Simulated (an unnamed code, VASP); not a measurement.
# BeSe: VASP beside the unnamed code

Contents of run.py:

```python
from ase.calculators.vasp import Vasp
from ase.dft.bandgap import bandgap
from ase.spacegroup import crystal

atoms = crystal(
    ['Se', 'Be'],
    basis=[[0.25, 0.25, 0.25], [0.0, 0.0, 0.0]],
    spacegroup=216,
    setting=1,
    cellpar=[5.07, 5.07, 5.07, 90.0, 90.0, 90.0],
    primitive_cell=True,
)
calc = Vasp(
    directory='calc',
    xc='pbe',
    pp='PBE',
    setups='recommended',
    pp_version='54',
    prec='Accurate',
    encut=520,
    ediff=1e-06,
    ismear=0,
    sigma=0.02,
    lreal=False,
    lasph=True,
    nelm=80,
    algo='Fast',
    isif=2,
    lwave=False,
    lcharg=False,
    kpts=[9, 9, 9],
    gamma=True,
)
atoms.calc = calc

print('energy (eV):', atoms.get_potential_energy())
print('free energy (eV):', atoms.get_potential_energy(force_consistent=True))
print('forces (eV/A):')
print(atoms.get_forces())
print('stress (eV/A^3, Voigt):', atoms.get_stress())
print('Fermi level (eV):', calc.get_fermi_level())
gap, top, bottom = bandgap(calc)
print('band gap (eV):', gap, 'from (spin, k, band)', top, 'to', bottom)
```

File input.yaml:

```yaml
crystal:
  lattice:
    - [0.0, 2.535, 2.535]
    - [2.535, 0.0, 2.535]
    - [2.535, 2.535, 0.0]
  atoms:
    - { symbol: Se, position: [0.75, 0.75, 0.75] }
    - { symbol: Be, position: [0.0, 0.0, 0.0] }
hamiltonian:
  xc: pbe
  pseudopotentials: { kind: paw }
kpoints:
  mp_grid: { grid: [9, 9, 9] }
scf:
  occupations: { method: gaussian, width: 0.02 }
output:
  forces: true
  stress: true
  eigenvalues: true
  write_density: true
  write_potential: true
  elf: true
  volumetric_format: npy
```

Alike in both runs: task single point; functional PBE; k mesh 9 × 9 × 9; occupations gaussian, width 0.02 eV; no spin polarisation.

|  | VASP | unnamed code |
| --- | --- | --- |
| version | VASP 6.6.1 | unnamed code |
| potentials or method | VASP PAW PBE potentials, release 54 (Se, Be) | unnamed-code PAW |
| plane-wave cutoff (eV) | 520 | 420 |
| valence electrons in the cell | 8 | 18 |

```tsv
	VASP	unnamed code	unnamed code less VASP
gap on the k mesh at the Fermi level (eV)	2.61	2.62	+0.013
least direct gap on the mesh (eV)	4.69	4.69	+0.001
pressure (GPa)	5.6	5.4	-0.23
```

The two sets of potentials don't hold the same shells in valence.

Caveats: an odd mesh through Γ misses points on the zone boundary, where band edges often lie (VASP); odd divisions of the mesh miss points on the zone boundary, where band edges often lie, so the gap on the mesh can be too wide (unnamed code).

Time and hardware:

- unnamed code: 1.6 s of wall time on 1 thread of an Intel Xeon at 2.3 GHz, started by `dft run input.yaml --threads 1 --pin off --max-ram 3584MiB --backend cpu --events-out ev --progress --plain --runs-dir out`.

Each run was timed once on a shared host, so it is rough. A run may also have computed things that aren't shown. The unnamed code was a development build. These times show the scale of the cost.
